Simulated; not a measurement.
Response of RbScS2 to small distortions

```yaml
crystal:
  lattice:
    - [1.91495, 1.10560, 7.55200]
    - [-1.91495, 1.10560, 7.55200]
    - [0.00000, -2.21119, 7.55200]
  atoms:
    - { symbol: Rb, position: [0.00000, 0.00000, 0.00000] }
    - { symbol: Sc, position: [0.50000, 0.50000, 0.50000] }
    - { symbol: S, position: [0.22811, 0.22811, 0.22811] }
    - { symbol: S, position: [0.77189, 0.77189, 0.77189] }
```

Atom numbers follow the list: Rb1, Sc2, S3, S4.

Structure: COD 2020008, as refined from experiment and not relaxed.

Method: DFT, PBE, all-electron PAW with datasets made for the crystal, scalar-relativistic.

Settings: a Γ-centred 9×9×9 k mesh, Fermi–Dirac smearing of 0.01 eV, cutoff 240 eV (chosen by the program for this cell), no spin polarisation.

The unchanged cell is at 1.40 GPa, so energy changes include a term −P ΔV where the volume moves.

Semilocal functionals give too small gaps.

x, y and z are the Cartesian axes of the cell as listed; fractional coordinates follow a strain, and an engineering shear is twice the off-diagonal strain component.

Vzz stands for the principal value of largest size of the field-gradient tensor, whatever its axis.

No spin–orbit coupling: at heavy atoms the gradients can be off by tens of per cent for that reason.

Question: One change gave: energy change +18 meV/atom; stress change (xx, yy, zz, yz, xz, xy) 3.08, 3.08, 1.73, 0.00, 0.00, 0.00 GPa, compression positive; change of the force on S4 (0.000, 0.000, -0.203) eV/Å; Vzz in 10²¹ V/m²: Rb1 -8.62 → -9.49 (η = 0.00), Sc2 0.62 → 0.38 (η = 0.00), S3 -0.38 → -0.05 (η = 0.00); gap on the k mesh 1.76 → 1.65 eV. Which change was it?
A. x and y strained by -2 %, z held
B. equal xy, yz and zx engineering shear strains of -4 %
C. atom 2 (Sc) moved by (0.0289, 0.0289, 0.0289) Å

Answer: A. For equal xy, yz and zx engineering shear strains of -4 %: energy change +20 meV/atom; stress change (xx, yy, zz, yz, xz, xy) 1.12, -0.13, 0.60, 1.93, 2.59, 2.08 GPa, compression positive; change of the force on S3 (0.232, 0.205, 0.043) eV/Å; Vzz in 10²¹ V/m²: Rb1 -8.62 → -9.11 (η = 0.22), Sc2 0.62 → -3.51 (η = 0.20), S3 -0.38 → -2.01 (η = 0.17); gap on the k mesh 1.76 → 1.65 eV. For atom 2 (Sc) moved by (0.0289, 0.0289, 0.0289) Å: energy change +2 meV/atom; stress change (xx, yy, zz, yz, xz, xy) 0.08, 0.02, 0.02, 0.03, 0.06, 0.04 GPa, compression positive; change of the force on Sc2 (-0.115, -0.114, -0.332) eV/Å; Vzz in 10²¹ V/m²: Rb1 -8.62 → -8.62 (η = 0.00), Sc2 0.62 → 0.62 (η = 0.09), S3 -0.38 → -0.59 (η = 0.31), S4 -0.38 → -0.31 (η = 0.68); gap on the k mesh 1.76 → 1.75 eV.

Question: What force constant does this one finite step give for Sc2 along its displacement (all its periodic images move with it)?

Answer: k = −ΔF·u/|u|² = 6.49 eV/Å², so the force pulls the atom back.

Time and hardware: 4 timed runs behind this (inputs of 4 atoms) took 43 s to 11 min of wall time each, on one thread of Arm Neoverse V1 (where recorded). Some hosts were shared, and the program was a development build.
